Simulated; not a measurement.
**Cu2O with Mn replacing Cu — gradients and hyperfine constants around a point defect**

Defect: Mn replacing Cu, cell charge +1, 24 atoms; a supercell of Cu2O (cuprite type, Pn-3m) built from an entry of the Crystallography Open Database (COD), with the ions relaxed around the defect (PBE).

Space group R-3m:H (No. 166); a = 12.0491, c = 7.3785 Å, γ = 120.00°.

| site | Wyckoff | site symmetry | x | y | z |
| --- | --- | --- | --- | --- | --- |
| Mn | 3a | -3m | 0.0000 | 0.0000 | 0.0000 |
| Cu2 | 9e | .2/m | 0.6667 | 0.8333 | 0.3333 |
| Cu5 | 18h | .m | 0.9161 | 0.0839 | 0.3360 |
| Cu6 | 18f | .2 | 0.2476 | 0.2476 | 0.0000 |
| O17 | 6c | 3m | 0.0000 | 0.0000 | 0.7441 |
| O18 | 18h | .m | 0.6682 | 0.8341 | 0.0841 |

One atom of each set is listed; the run and its k-mesh use a cell of 24 atoms with edges of 7.38, 7.38, 7.38 Å.

Level of theory: DFT, PBE, plane waves and PAW, scalar-relativistic, collinear spin, 420 eV cutoff, Γ-centred 3×3×3 k-points, Fermi–Dirac smearing 0.01 eV, cell charge +1. Start moments as typed (μB): 5 on each Mn, none on the rest.

C_Q = eQV_zz/h, which is 24.18 MHz for Q = 1 b and V_zz = 10²¹ V/m²; η = (V_xx − V_yy)/V_zz.

Moments used: Q(55Mn) = 330.0 mb; Q(17O) = -25.58 mb; Q(63Cu) = -220.0 mb.

A_iso = (2μ₀/3) g_e μB g_N μN ρ_s(0)/(2S h), the Fermi-contact part, from the all-electron spin density at the nucleus; none is given for heavy atoms that carry spin.

The last gradient column comes from a run on the pure host: its own cell of 6 atoms at the same lattice, PBE, 8×8×8 k-points, ions relaxed with PBE. Small differences can come from the two k-meshes. Its pressure is 3 GPa.

Problem. List the sites by distance from the defect with their parameters.

Solution. The cell carries 5 unpaired electrons (S = 5/2).

| site | atoms alike | distance (Å) | V_zz (10²¹ V/m²) | η | C_Q (MHz) | V_zz (η) in the pure host | m (μB) | A_iso (MHz) |
| --- | --- | --- | --- | --- | --- | --- | --- | --- |
| Mn | 1 | 0.00 | -14.95 | 0.00 | -119 | Cu -5.30 (0.00) | 3.39 | 110.8 (55Mn) |
| O17 | 2 | 1.89 | -2.05 | 0.00 | 1.27 | 0.00 | 0.03 | 0.8 (17O) |
| Cu6 | 6 | 2.98 | -4.88 | 0.55 | 26.0 | -5.30 (0.00) | 0.06 | -15.1 (63Cu) |
| Cu5 | 6 | 3.04 | -4.84 | 0.11 | 25.7 | -5.30 (0.00) | 0.03 | 19.5 (63Cu) |
| O18 | 6 | 3.52 | 0.70 | 0.08 | -0.436 | 0.00 | 0.02 | -1.3 (17O) |
| Cu2 | 3 | 4.26 | -5.14 | 0.01 | 27.4 | -5.30 (0.00) | 0.01 | 0.0 (63Cu) |

Against the pure host, among the host's own atoms, the gradient tensor moves most on O17 at 1.89 Å, by 2.05 along its most changed direction (V_zz from 0.00 to -2.05); on Cu2, the farthest listed (4.26 Å), it moves by 0.29.

The impurity has 2 O at 1.89 Å, angle 180°.

The defect repeats with the cell of 24 atoms, so it feels its images. Cu2 lies about as near to a second image as to the first, so V_zz and η there (zeros too) aren't those beside a lone defect. The relaxation keeps the site symmetry -3m of the start, so the impurity can't leave its site, and an angle of 180° at it is imposed, not found; a start off the site could end lower. A uniform background compensates the cell's charge. Semilocal functionals underestimate gradients at Cu(I) with two or three neighbours, in Cu₂O by a fifth to nearly a half. With a gap of 0.4 eV on this mesh, small gradients can still move by 0.1 × 10²¹ V/m² or more as the k-mesh gets denser. Semilocal functionals spread defect spins too far and underestimate core polarisation. Measured constants also hold orbital terms, which on transition-metal ions can be as large as the contact part and opposite in sign. On Mn A_iso is a small difference of large parts, and can be wrong severalfold and even in sign.

Cost: of two timed runs behind this (inputs of 6 to 24 atoms), the shorter took 25 s of wall time and the longer 47 s, on 1 to 4 threads of Arm Neoverse N1 or Intel Xeon 6975P-C (Granite Rapids). Launch command of the longer: `dft run input.yaml --threads 4 --pin off --max-ram 8192MiB --backend cpu --events-out ev --progress --plain --runs-dir out`. The machines were shared with other jobs. The program was a development build.
